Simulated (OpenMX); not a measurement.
# Zr (Im-3m) in OpenMX: further runs, part 2 of 2

OpenMX 3.8.5.

### Step 3. Single point, PBE, 23.72 Å³/atom

Zr.dat reads:

```
System.CurrrentDirectory             ./
System.Name                          Zr
DATA.PATH                            ./DFT_DATA13
level.of.stdout                      1
level.of.fileout                     0
Species.Number                       1
<Definition.of.Atomic.Species
  Zr  Zr7.0-s3p2d2f1         Zr_PBE13
Definition.of.Atomic.Species>

Atoms.Number                         1
Atoms.SpeciesAndCoordinates.Unit     FRAC
<Atoms.SpeciesAndCoordinates
    1  Zr    0.0000000000    0.0000000000    0.0000000000   6.000  6.000
Atoms.SpeciesAndCoordinates>

Atoms.UnitVectors.Unit               Ang
<Atoms.UnitVectors
    -1.8100000000    1.8100000000    1.8100000000
     1.8100000000   -1.8100000000    1.8100000000
     1.8100000000    1.8100000000   -1.8100000000
Atoms.UnitVectors>

scf.XcType                           GGA-PBE
scf.SpinPolarization                 off
scf.ElectronicTemperature            580.226
scf.energycutoff                     400.0
scf.maxIter                          100
scf.EigenvalueSolver                 band
scf.Kgrid                            11 11 11
scf.Mixing.Type                      rmm-diisk
scf.Init.Mixing.Weight               0.05
scf.Min.Mixing.Weight                0.001
scf.Max.Mixing.Weight                0.3
scf.Mixing.History                   25
scf.Mixing.StartPulay                8
scf.criterion                        1.0e-8
MD.Type                              nomd
```

Potentials or basis: OpenMX 2013 PBE set, Zr7.0-s3p2d2f1, fixed grid of 30 × 30 × 30 points.

Run with:

```
> openmx Zr.dat -nt 1 > Zr.std
```

Zr.out:

```text
Required cutoff energy (Ryd) for 3D-grids = 400.0000
      Used cutoff energy (Ryd) for 3D-grids = 379.6273, 379.6273, 379.6273
  Num. of grids of a-, b-, and c-axes = 30, 30, 30

  Num.Grid1.    30
  Num.Grid2.    30
  Num.Grid3.    30

  Cell_Volume =    160.063468367084 (Bohr^3)
  GridVol     =      0.005928276606 (Bohr^3)
  Cell vectors (bohr) of the grid cell (gtv)
    gtv_a = -0.114013467978,  0.114013467978,  0.114013467978
    gtv_b =  0.114013467978, -0.114013467978,  0.114013467978
    gtv_c =  0.114013467978,  0.114013467978, -0.114013467978
    |gtv_a| =  0.197477119284
    |gtv_b| =  0.197477119284
    |gtv_c| =  0.197477119284

***********************************************************

***********************************************************
                  SCF history at MD= 1
***********************************************************

   SCF=   1  NormRD=  1.000000000000  Uele= -11.921618592838
   SCF=   2  NormRD=  0.177595370827  Uele= -11.932901007342
   SCF=   3  NormRD=  0.165540196858  Uele= -11.942908454442
   SCF=   4  NormRD=  0.101447270182  Uele= -11.996662045581
   SCF=   5  NormRD=  0.064395960816  Uele= -12.026764295678
   SCF=   6  NormRD=  0.042315341319  Uele= -12.043606613100
   SCF=   7  NormRD=  0.028619882611  Uele= -12.053034093207
   SCF=   8  NormRD=  0.019767139561  Uele= -12.058319036083
   SCF=   9  NormRD=  0.001490283315  Uele= -12.065373743333
   SCF=  10  NormRD=  0.000036575898  Uele= -12.065202633889
   SCF=  11  NormRD=  0.000001602837  Uele= -12.065204214464
   SCF=  12  NormRD=  0.000000319304  Uele= -12.065203272416
   SCF=  13  NormRD=  0.000000016120  Uele= -12.065203213008
   SCF=  14  NormRD=  0.000000001304  Uele= -12.065203204476

***********************************************************
        Total energy (Hartree) at MD = 1
***********************************************************

  Uele.        -12.065203204476

  Ukin.         14.494361338985
  UH0.        -519.099758525142
  UH1.           0.001268579590
  Una.         -26.492278242544
  Unl.           8.150597574290
  Uxc0.         -3.828601315592
[... 94 lines left out ...]
   11    0.25272052905717   0.25272052905717
   12    0.25272055697320   0.25272055697320
   13    0.25272136644758   0.25272136644758
   [... 13 higher levels ...]

***********************************************************
                   Mulliken populations
***********************************************************

  Total spin moment (muB)   0.000000000

                    Up spin      Down spin     Sum           Diff
      1   Zr      6.000000000  6.000000000  12.000000000   0.000000000

 Sum of MulP: up   =     6.00000 down          =     6.00000
              total=    12.00000 ideal(neutral)=    12.00000

  Decomposed Mulliken populations

    1   Zr          Up spin      Down spin     Sum           Diff
            multiple
  s           0    1.000382815  1.000382815   2.000765631   0.000000000
   sum over m      1.000382815  1.000382815   2.000765631   0.000000000
  s           1    0.314451719  0.314451719   0.628903438   0.000000000
   sum over m      0.314451719  0.314451719   0.628903438   0.000000000
  s           2    0.003945241  0.003945241   0.007890482   0.000000000
   sum over m      0.003945241  0.003945241   0.007890482   0.000000000
   sum over m+mul  1.318779776  1.318779776   2.637559551   0.000000000
  px          0    0.995757232  0.995757232   1.991514463   0.000000000
  py          0    0.995757232  0.995757232   1.991514464   0.000000000
  pz          0    0.995757228  0.995757228   1.991514457   0.000000000
   sum over m      2.987271692  2.987271692   5.974543384   0.000000000
  px          1    0.104602247  0.104602247   0.209204494   0.000000000
  py          1    0.104602264  0.104602264   0.209204528   0.000000000
  pz          1    0.104602236  0.104602236   0.209204471   0.000000000
   sum over m      0.313806747  0.313806747   0.627613493   0.000000000
   sum over m+mul  3.301078439  3.301078439   6.602156877   0.000000000
  d3z^2-r^2   0    0.267181456  0.267181456   0.534362912   0.000000000
  dx^2-y^2    0    0.267181493  0.267181493   0.534362986   0.000000000
  dxy         0    0.265383893  0.265383893   0.530767786   0.000000000
  dxz         0    0.265383770  0.265383770   0.530767540   0.000000000
  dyz         0    0.265383875  0.265383875   0.530767750   0.000000000
   sum over m      1.330514487  1.330514487   2.661028974   0.000000000
  d3z^2-r^2   1   -0.008382550 -0.008382550  -0.016765101   0.000000000
  dx^2-y^2    1   -0.008382460 -0.008382460  -0.016764920   0.000000000
  dxy         1   -0.005827446 -0.005827446  -0.011654893   0.000000000
  dxz         1   -0.005827452 -0.005827452  -0.011654904   0.000000000
  dyz         1   -0.005827454 -0.005827454  -0.011654907   0.000000000
   sum over m     -0.034247362 -0.034247362  -0.068494724   0.000000000
   sum over m+mul  1.296267125  1.296267125   2.592534250   0.000000000
  f5z^2-3r^2  0    0.008435639  0.008435639   0.016871278   0.000000000
  f5xz^2-xr^2 0    0.014230624  0.014230624   0.028461247   0.000000000
  f5yz^2-yr^2 0    0.014230619  0.014230619   0.028461238   0.000000000
  fzx^2-zy^2  0    0.017707609  0.017707609   0.035415218   0.000000000
  fxyz        0    0.005444880  0.005444880   0.010889760   0.000000000
  fx^3-3*xy^2 0    0.011912651  0.011912651   0.023825302   0.000000000
  f3yx^2-y^3  0    0.011912639  0.011912639   0.023825279   0.000000000
   sum over m      0.083874661  0.083874661   0.167749322   0.000000000
   sum over m+mul  0.083874661  0.083874661   0.167749322   0.000000000

***********************************************************
       xyz-coordinates (Ang) and forces (Hartree/Bohr)
***********************************************************

<coordinates.forces
  1
    1    Zr     0.00000   0.00000   0.00000   0.000000000001  0.000000000000 -0.000000000000
coordinates.forces>

***********************************************************
       Fractional coordinates of the final structure
***********************************************************

     1     Zr     0.00000000000000   0.00000000000000   0.00000000000000
```

Zr.std:

```text
*******************************************************
 Welcome to OpenMX   Ver. 3.8.5
 Copyright (C), 2002-2014, T. Ozaki
 OpenMX comes with ABSOLUTELY NO WARRANTY.
 This is free software, and you are welcome to
 redistribute it under the constitution of the GNU-GPL.
*******************************************************
[... 190 lines left out ...]
  Uzs   =       0.000000000000
  Uzo   =       0.000000000000
  Uef   =       0.000000000000
  UvdW  =       0.000000000000
  Utot  =     -48.404901238675

*******************************************************
             MD or geometry opt. at MD = 1
*******************************************************

outputting data on grids to files...

The calculation was normally finished.
```

Results:

| Item | Value |
| --- | --- |
| Free energy | -1317.1805 eV |
| Band gap on the k mesh | none (metal or under the smearing width) |

Caveat: the basis of atomic orbitals isn't converged, which shifts pressures, moduli and gaps.

### Step 4. Single point, PBE, 23.24 Å³/atom (volume scaled by 0.98)

Changes to Zr.dat since step 3:

```diff
@@ -18,5 +18,5 @@
 <Atoms.UnitVectors
-    -1.8100000000    1.8100000000    1.8100000000
-     1.8100000000   -1.8100000000    1.8100000000
-     1.8100000000    1.8100000000   -1.8100000000
+    -1.7978519830    1.7978519830    1.7978519830
+     1.7978519830   -1.7978519830    1.7978519830
+     1.7978519830    1.7978519830   -1.7978519830
 Atoms.UnitVectors>
@@ -26,3 +26,2 @@
 scf.ElectronicTemperature            580.226
-scf.energycutoff                     400.0
 scf.maxIter                          100
@@ -38 +37,3 @@
 MD.Type                              nomd
+scf.Ngrid                            30 30 30
+scf.energycutoff                     400.0
```

Run with:

```
> openmx Zr.dat -nt 1 > Zr.std
```

The run converged. Its results:

```
Free energy            : -1317.1866 eV
Band gap on the k mesh : none (metal or under the smearing width)
```

Caveat: the basis of atomic orbitals isn't converged, which shifts pressures, moduli and gaps.

### Step 5. Single point, PBE, 24.19 Å³/atom (volume scaled by 1.02)

Changes to Zr.dat since step 4:

```diff
@@ -18,5 +18,5 @@
 <Atoms.UnitVectors
-    -1.7978519830    1.7978519830    1.7978519830
-     1.7978519830   -1.7978519830    1.7978519830
-     1.7978519830    1.7978519830   -1.7978519830
+    -1.8219871043    1.8219871043    1.8219871043
+     1.8219871043   -1.8219871043    1.8219871043
+     1.8219871043    1.8219871043   -1.8219871043
 Atoms.UnitVectors>
```

Run with:

```
> openmx Zr.dat -nt 1 > Zr.std
```

Results (log left out):

```yaml
Free_energy: -1317.1695 eV
Band_gap_on_the_k_mesh: none (metal or under the smearing width)
```

Caveat: the basis of atomic orbitals isn't converged, which shifts pressures, moduli and gaps.

### Step 6. Single point, PBE, 22.77 Å³/atom (volume scaled by 0.96)

Changes to Zr.dat since step 5:

```diff
@@ -18,5 +18,5 @@
 <Atoms.UnitVectors
-    -1.8219871043    1.8219871043    1.8219871043
-     1.8219871043   -1.8219871043    1.8219871043
-     1.8219871043    1.8219871043   -1.8219871043
+    -1.7855375418    1.7855375418    1.7855375418
+     1.7855375418   -1.7855375418    1.7855375418
+     1.7855375418    1.7855375418   -1.7855375418
 Atoms.UnitVectors>
```

Potentials or basis: OpenMX 2013 PBE set, Zr7.0-s3p2d2f1, fixed grid of 30 × 30 × 30 points.

Run with:

```
> openmx Zr.dat -nt 1 > Zr.std
```

It converged, with:

```yaml
Free_energy: -1317.1874 eV
Band_gap_on_the_k_mesh: none (metal or under the smearing width)
```

Caveat: the basis of atomic orbitals isn't converged, which shifts pressures, moduli and gaps.

### Step 7. Single point, PBE, 24.67 Å³/atom (volume scaled by 1.04)

Changes to Zr.dat since step 6:

```diff
@@ -18,5 +18,5 @@
 <Atoms.UnitVectors
-    -1.7855375418    1.7855375418    1.7855375418
-     1.7855375418   -1.7855375418    1.7855375418
-     1.7855375418    1.7855375418   -1.7855375418
+    -1.8338185209    1.8338185209    1.8338185209
+     1.8338185209   -1.8338185209    1.8338185209
+     1.8338185209    1.8338185209   -1.8338185209
 Atoms.UnitVectors>
```

Run with:

```
> openmx Zr.dat -nt 1 > Zr.std
```

Results (log left out):

```yaml
Free_energy: -1317.1542 eV
Band_gap_on_the_k_mesh: none (metal or under the smearing width)
```

Caveat: the basis of atomic orbitals isn't converged, which shifts pressures, moduli and gaps.

### Step 8. Single point, PBE, 22.30 Å³/atom (volume scaled by 0.94)

Changes to Zr.dat since step 7:

```diff
@@ -18,5 +18,5 @@
 <Atoms.UnitVectors
-    -1.8338185209    1.8338185209    1.8338185209
-     1.8338185209   -1.8338185209    1.8338185209
-     1.8338185209    1.8338185209   -1.8338185209
+    -1.7730508568    1.7730508568    1.7730508568
+     1.7730508568   -1.7730508568    1.7730508568
+     1.7730508568    1.7730508568   -1.7730508568
 Atoms.UnitVectors>
```

Run with:

```
> openmx Zr.dat -nt 1 > Zr.std
```

Results (log left out):

```
Free energy            : -1317.1830 eV
Band gap on the k mesh : none (metal or under the smearing width)
```

Caveat: the basis of atomic orbitals isn't converged, which shifts pressures, moduli and gaps.

### Step 9. Single point, PBE, 25.14 Å³/atom (volume scaled by 1.06)

Changes to Zr.dat since step 8:

```diff
@@ -18,5 +18,5 @@
 <Atoms.UnitVectors
-    -1.7730508568    1.7730508568    1.7730508568
-     1.7730508568   -1.7730508568    1.7730508568
-     1.7730508568    1.7730508568   -1.7730508568
+    -1.8454992086    1.8454992086    1.8454992086
+     1.8454992086   -1.8454992086    1.8454992086
+     1.8454992086    1.8454992086   -1.8454992086
 Atoms.UnitVectors>
```

Potentials or basis: OpenMX 2013 PBE set, Zr7.0-s3p2d2f1, fixed grid of 30 × 30 × 30 points.

Run with:

```
> openmx Zr.dat -nt 1 > Zr.std
```

The run converged. Its results:

```
Free energy            : -1317.1348 eV
Band gap on the k mesh : none (metal or under the smearing width)
```

Caveat: the basis of atomic orbitals isn't converged, which shifts pressures, moduli and gaps.

### Step 10. Equation of state, PBE

This step only gathers the single runs of the series.

Results (log left out):

```
Equilibrium volume : 22.92 Å³/atom (rough: see the caveat)
Bulk modulus       : 88 GPa (rough)
```

Energy against volume, from the lowest point:
```tsv
volume (Å³/atom)	energy (meV/atom)
22.296	4.48
22.770	0.00
23.245	0.87
23.719	6.91
24.193	17.90
24.668	33.24
25.142	52.65
```

Caveat: the fit is doubtful: noisy points or a state that changes with volume; volumes in these bases differ from converged ones by about 1 %, for some elements by several; the basis of atomic orbitals isn't converged, which shifts pressures, moduli and gaps.
